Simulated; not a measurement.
Input and command of a calculation (plane waves; scalar-relativistic PAW potentials unless the input names others):

```yaml
crystal:
  lattice:
    - [4.8088223222, 0.0, 0.0]
    - [0.0, -4.8088223222, 0.0]
    - [0.0, 0.0, -4.8088223222]
  atoms:
    - { symbol: B, position: [0.0, 0.0, 0.0] }
    - { symbol: B, position: [0.5, 0.5, 0.0] }
    - { symbol: B, position: [0.5, 0.0, 0.5] }
    - { symbol: B, position: [0.0, 0.5, 0.5] }
    - { symbol: As, position: [0.7235321432, 0.7235321432, 0.75] }
    - { symbol: As, position: [0.25, 0.25, 0.75] }
    - { symbol: As, position: [0.25, 0.75, 0.25] }
    - { symbol: As, position: [0.75, 0.25, 0.25] }
basis:
  ecutwfc: 420
  ecutrho_ratio: 1
kpoints:
  mp_grid: { grid: [6, 6, 6] }
hamiltonian:
  xc: pbe
scf:
  occupations: { method: gaussian, width: 0.05 }
  max_iter: 75
output:
  forces: true
  eigenvalues: true
  stress: true
```

```bash
dft run input.yaml --threads 1 --pin off --max-ram 2560MiB --backend cpu --events-out ev --progress --plain --runs-dir out
```

Abridged log:
```
Pseudopotentials: kind: paw
Pseudopotential: B, paw, valence charge 3, recommended cutoff 420 eV (normal)
Pseudopotential: As, paw, valence charge 15, recommended cutoff 420 eV (normal)
Functional definition: PBE
Crystal: 8 atoms, lattice volume = 111.203 Å³
Basis set: ecut = 420 eV, 2109 PW (Γ), exchange–correlation on 60×60×60 points (8 copies of the dense FFT grid, shifted against one another)
Bands: 44, of which v1, the nominal top of the filled ones, is band 36 counted from 1 (35 counted from 0)
Symmetry: 2 space group operations
Space group: Cm (ITA 8), of the structure as read, at distance tolerance 4.8e-5 Å
k-points: 68 of 216 (time reversal used)
Initial density: superposition of atomic densities (neutral atoms: chi_scale 0, normalization atom), corrected by the library's trained network
Initial wavefunctions: pseudopotential atomic-orbital guess
Functional: x = pbe(κ = 0.804, μ = 0.21951497), c = pbe(β = 0.06672455)
SCF iter   1: F=—  HF=-20048.654550 eV  |F-HF|=—  |Δ(HF+E_count)|=         —  Δρ=9.06e-4  dr2=9.93e-4  ethr=1.77e-3  ⟨swp⟩=6.2  Hψ=11462  notcnv=0  defer=1
SCF iter   2: F=—  HF=-20048.653942 eV  |F-HF|=—  |Δ(HF+E_count)|=   6.08e-4  Δρ=4.76e-4  dr2=1.70e-4  ethr=1.38e-6  ⟨swp⟩=2.9  Hψ=5970  notcnv=0  defer=19
SCF iter   3: F=—  HF=-20048.654101 eV  |F-HF|=—  |Δ(HF+E_count)|=   1.59e-4  Δρ=2.10e-4  dr2=3.62e-5  ethr=2.36e-7  ⟨swp⟩=2.0  Hψ=5222  notcnv=0  defer=4
automatic band count: iteration 3 solves 43 bands in place of 44: the levels show a gap, and the empty bands left out lie too high to hold charge; the band table lists the bands solved (type scf.n_extra_bands for more)
SCF iter   4: F=—  HF=-20048.654138 eV  |F-HF|=—  |Δ(HF+E_count)|=   3.64e-5  Δρ=7.04e-5  dr2=5.45e-6  ethr=5.03e-8  ⟨swp⟩=3.0  Hψ=5222  notcnv=0  defer=4
SCF iter   5: F=—  HF=-20048.654144 eV  |F-HF|=—  |Δ(HF+E_count)|=   6.24e-6  Δρ=1.78e-5  dr2=4.01e-7  ethr=7.57e-9  ⟨swp⟩=3.0  Hψ=5222  notcnv=0  defer=4
SCF iter   6: F=-20048.654144 eV  HF=-20048.654144 eV  |F-HF|=1.26e-8  |Δ(HF+E_count)|=   4.15e-7  Δρ=5.29e-6  dr2=3.27e-8  ethr=1.39e-10  ⟨swp⟩=7.3  Hψ=12233  notcnv=0
SCF 1 converged in 6 iterations: F = -20048.654144 eV  dr2 = 3.27e-8
SCF converged after 6 iterations
Free energy (F): -20048.654144 eV
Harris-Foulkes:  -20048.654144 eV  (|F-HF|=1.26e-8)
Internal energy: -20048.654144 eV  (E = F + TS)
E sigma→0 (E₀):  -20048.654144 eV
Fermi energy:    11.522960 eV
--- Forces (eV/Å), atoms counted from 1 ---
  atom   1  B     -0.57905702     0.57905702     0.34001344
  atom   2  B     -1.03623760     1.03623760    -0.92324202
  atom   3  B     -0.19732421     0.23134560    -0.03543589
  atom   4  B     -0.23134560     0.19732421    -0.03543589
  atom   5  As     2.29510816    -2.29510816     0.61862941
  atom   6  As    -0.29329788     0.29329788    -0.00585856
  atom   7  As    -0.25270640    -0.29489099     0.02066486
  atom   8  As     0.29489099     0.25270640     0.02066486
--- Stress (GPa, compression-positive) ---
        4.278018      -0.732223       1.326544
       -0.732223       4.278018      -1.326544
        1.326543      -1.326543       4.576472
  P = ⅓ Tr σ = 4.3775 GPa (43.775 kbar)
```

Task: What is wrong with this input?

Result: The fault is a density cutoff too low for products of the waves, which reach up to 4 times the waves' cutoff (basis.ecutrho_ratio: not typed → 1, the first being the value of the sound run). Setting it back cures it. The log, from which this was withheld above, says: «Warning: basis.ecutrho_ratio = 1 (ecutrho = 420 eV) is below the records' recommended 1680 eV» «settings of this run that can trade accuracy for cost: basis.ecutrho_ratio < 4. Do not mix this run's numbers with those of runs without the same settings; the input reference describes each key» The run converged all the same, with an energy at zero smearing 67.96 meV/atom below the reference's, pressure 4.38 GPa, largest force 3.304 eV/Å, gap on the mesh 0.81 eV, so convergence alone doesn't show that an input is right. A reference run from the same start on usual settings converged with pressure 0.69 GPa, largest force 3.526 eV/Å, gap on the mesh 0.81 eV.

Time: 12 s on 1 thread of Intel(R) Xeon(R) 6975P-C (Granite Rapids) (shared host), peak memory 0.52 GiB.